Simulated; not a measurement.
**LiBi: how the free axis answers a strain**

LiBi, P4/mmm, a = 3.349 Å, c = 4.306 Å. The structure is a Materials Project entry; whether it is the stable form wasn't checked. The program: PBE, PAW, 420 eV, Γ-centred 12×12×10 mesh on 2 atoms, Gaussian smearing 0.10 eV; no spin polarisation. Series: biaxial strain in the a-b plane, c and atoms relaxed; x is the strain in per cent. y is the change of c in per cent of 4.306 Å.

| x (%) | y (%) |
| --- | --- |
| -3.0 | ? |
| -2.0 | 1.51 |
| -1.0 | 0.82 |
| 0.0 | 0.00 |
| 1.0 | -1.93 |
| 2.0 | -4.03 |
| 3.0 | -5.59 |

Problem. Fit y = c1 x + c2 x² to the other rows, say what c1 measures, and predict the missing y.

Solution. Least squares on the rows shown. y = −1.276 x − 0.2351 x². With no stress along c, c1 = −2C13/C33 = -1.276. With a term in x³ added, the coefficient of x becomes -1.614, 26 % more, which shows how far this figure hangs on the form. At x = -3.0 the fit asked for gives 1.71 %. The run gave 2.34 %, so the fit is 0.63 % too low, within twice the rms miss on the fitted rows (0.36 %): the form describes this series only roughly. The parabola turns at x = -2.7, between the two outer rows, which can neither show nor exclude a turn there.

Spin–orbit coupling is left out, which can shift energies with elements as heavy as these.

Wall-clock times with 2 atoms in the input, where recorded: PBE single point, 8.4 s; PBE cell relaxation (6 runs), 9.2 to 18 s each. They ran on one thread (processor not recorded). This isn't a like-for-like benchmark. The program was a development build.
